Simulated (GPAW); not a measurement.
A run of GPAW 26.7.0:

run.py

```python
from ase import Atoms
from ase.dft.bandgap import bandgap
from ase.io import write
from ase.units import GPa
from ase.parallel import parprint
from gpaw import GPAW, PW, setup_paths

setup_paths.insert(0, '.')

atoms = Atoms(['As', 'Cr', 'Cr', 'Cr'],
              cell=[[0.0, 2.88728, 2.88728],
                    [2.88728, 0.0, 2.88728],
                    [2.88728, 2.88728, 0.0]],
              scaled_positions=[[-0.000127, 0.000859, 0.008205],
                                [0.4911, 0.506604, 0.500882],
                                [0.760006, 0.754031, 0.734573],
                                [0.251766, 0.254692, 0.247079]],
              pbc=True)
atoms.set_initial_magnetic_moments([0.0, 3.0, 3.0, 3.0])

calc = GPAW(mode=PW(600),
            xc='PBEsol',
            kpts={'size': (8, 8, 8), 'gamma': True},
            occupations={'name': 'fermi-dirac', 'width': 0.05},
            nbands=27,
            convergence={'density': 1e-05, 'energy': 1e-05},
            maxiter=150,
            txt='gpaw.txt')
atoms.calc = calc
energy = atoms.get_potential_energy()
forces = atoms.get_forces()
stress = atoms.get_stress()
calc.write('gs.gpw')
write('result.traj', atoms)
parprint(f'Energy: {energy:.6f} eV')
parprint('Forces (eV/A):')
parprint(forces.round(4))
parprint('Stress (GPa):', (stress / GPa).round(3))
parprint('Moments:', calc.get_magnetic_moments().round(3))
parprint('Fermi level:', round(calc.get_fermi_level(), 4), 'eV')
parprint(f'Gap: {bandgap(calc)[0]:.4f} eV, direct: {bandgap(calc, direct=True)[0]:.4f} eV')
```

Potentials or basis: PAW data sets generated in the run's folder for this functional, pw.

Run with:

```sh
$ gpaw-setup -f PBEsol As Cr
$ OMP_NUM_THREADS=1 mpirun -n 4 gpaw python run.py
```

Hardware: 4 MPI ranks on Arm Neoverse V1, on a shared host.

**Question.** Estimate the wall time of this run.

**Answer.** It took 10 min on 4 MPI ranks on Arm Neoverse V1 (shared host), peak memory 0.31 GiB a rank. Counts: scf iterations 49, plane waves 1639, bands 27, k points 260.
